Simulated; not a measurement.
## NbIr: band structure with LDA

Crystal: NbIr.

```
CELL_PARAMETERS angstrom
2.85035 0.00000 0.00000
0.00000 2.85035 0.00000
0.00000 0.00000 3.86100
ATOMIC_POSITIONS crystal
Ir 0.00000 0.00000 0.00000
Nb 0.50000 0.50000 0.50000
```

```json
{
 "Program": "unnamed code",
 "Task": "band structure",
 "Functional": "LDA",
 "Potentials or basis": "all-electron LAPW, scalar-relativistic",
 "Cutoff": "251 eV (chosen from the basis error)",
 "Basis error allowed": "0.001 eV/atom",
 "k mesh": "9 × 9 × 7",
 "Occupations": "fermi-dirac, width 0.05 eV",
 "Spin": "no spin polarisation"
}
```

The pressure is -7.2 GPa. The band gap along the path is none (metal or under the smearing width).

Stress tensor (GPa, compression positive):
```
-7.98  0.00  0.00
 0.00 -7.98  0.00
 0.00  0.00 -5.69
```

Levels at the corners of the path, in eV from the Fermi level:
| point | band 31 | band 32 | band 33 | band 34 | band 35 | band 36 | band 37 | band 38 | band 39 | band 40 |
| --- | --- | --- | --- | --- | --- | --- | --- | --- | --- | --- |
| Γ | -5.50 | -2.25 | -2.25 | -0.94 | -0.26 | 1.52 | 3.87 | 4.45 | 4.52 | 4.52 |
| X | -3.43 | -3.23 | -1.81 | -1.76 | -1.55 | -1.01 | 1.16 | 2.69 | 2.75 | 7.07 |
| M | -5.31 | -5.31 | 1.39 | 2.07 | 2.93 | 2.93 | 4.30 | 4.34 | 4.34 | 6.00 |
| Γ | -5.50 | -2.25 | -2.25 | -0.94 | -0.26 | 1.52 | 3.87 | 4.45 | 4.52 | 4.52 |
| Z | -4.53 | -2.48 | -1.98 | -1.32 | -1.32 | -0.02 | 0.96 | 1.80 | 1.80 | 3.96 |
| R | -2.62 | -2.60 | -2.36 | -0.44 | 0.57 | 1.34 | 1.64 | 3.58 | 4.41 | 4.52 |
| A | -3.42 | -3.42 | -2.12 | -2.12 | -1.31 | 1.40 | 2.50 | 6.01 | 6.62 | 10.34 |
| Z | -4.53 | -2.48 | -1.98 | -1.32 | -1.32 | -0.02 | 0.96 | 1.80 | 1.80 | 3.96 |

Wall time 2.5 min on 1 thread of Intel(R) Xeon(R) Processor @ 2.50GHz (Skylake/Cascade Lake) (shared host), peak memory 0.43 GiB.

Caveat: spin-orbit coupling is left out, which moves the levels of the heavy elements.
